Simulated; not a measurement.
Crystal: TaNi3.

```xyz
4
Lattice="0.0000 2.5511 3.7045 2.5464 0.0000 3.7045 2.5464 2.5511 0.0000" Properties=species:S:1:pos:R:3 pbc="T T T"
Ta    0.0000    0.0000    0.0000
Ni    3.8196    3.8267    5.5568
Ni    1.2732    1.2756    1.8523
Ni    2.5464    2.5511    3.7045
```

The cell comes from a database or a generator and needn't be the stable form of this composition.

| Quantity | Value |
| --- | --- |
| Program | unnamed code |
| Task | single point |
| Functional | PBEsol |
| Potentials or basis | built-in PAW |
| Cutoff | 420 eV (not typed: the program's choice for these potentials) |
| k mesh | 8 × 8 × 8 |
| Occupations | fermi-dirac, width 0.05 eV |
| Spin | collinear spin, ferromagnetic start |
| Starting moments | [0.0, 1.0, 1.0, 1.0] μB |

On this cell: pressure -2.6 GPa; largest force under 0.003 eV/Å; net moment 0.00 μB per cell; band gap on the k mesh none (metal or under the smearing width).

The same run follows on a disturbed copy (atoms moved at random, drawn with an rms of 0.05 Å):

```xyz
4
Lattice="0.0000 2.5511 3.7045 2.5464 0.0000 3.7045 2.5464 2.5511 0.0000" Properties=species:S:1:pos:R:3 pbc="T T T"
Ta   -0.0265    0.0139    0.0517
Ni    3.8070    3.8443    5.5148
Ni    1.2826    1.3428    1.8891
Ni    2.5481    2.5265    3.6706
```

Question: What does the disturbed cell give?

Answer: The energy (extrapolated to zero smearing) moves by +16.3 meV/atom; pressure -1.9 GPa; largest force 0.702 eV/Å; net moment 0.00 μB per cell; band gap on the k mesh none (metal or under the smearing width).

Forces on the atoms (eV/Å):
```
Ta   0.310  0.003 -0.630
Ni   0.065  0.131  0.576
Ni  -0.285 -0.550 -0.230
Ni  -0.090  0.416  0.283
```

Stress tensor (GPa, compression positive):
```
-1.85 -0.26 -0.39
-0.26 -2.14 -0.01
-0.39 -0.01 -1.64
```

Caveats: the PAW data sets come from PBE, with cores solved anew for the run's functional, which leaves a small shift of forces and pressure; the starting moments weren't kept.

Of two timed runs behind this (PBEsol single point; inputs of 4 atoms), the shorter took 42 s of wall time and the longer 2.4 min, on one thread of Intel Xeon at 2.3 GHz. Launch command: `dft run input.yaml --threads 1 --pin off --max-ram 3584MiB --backend cpu --events-out ev --progress --plain --runs-dir out`. The hosts were shared, so the times are rough. The program was a development build.
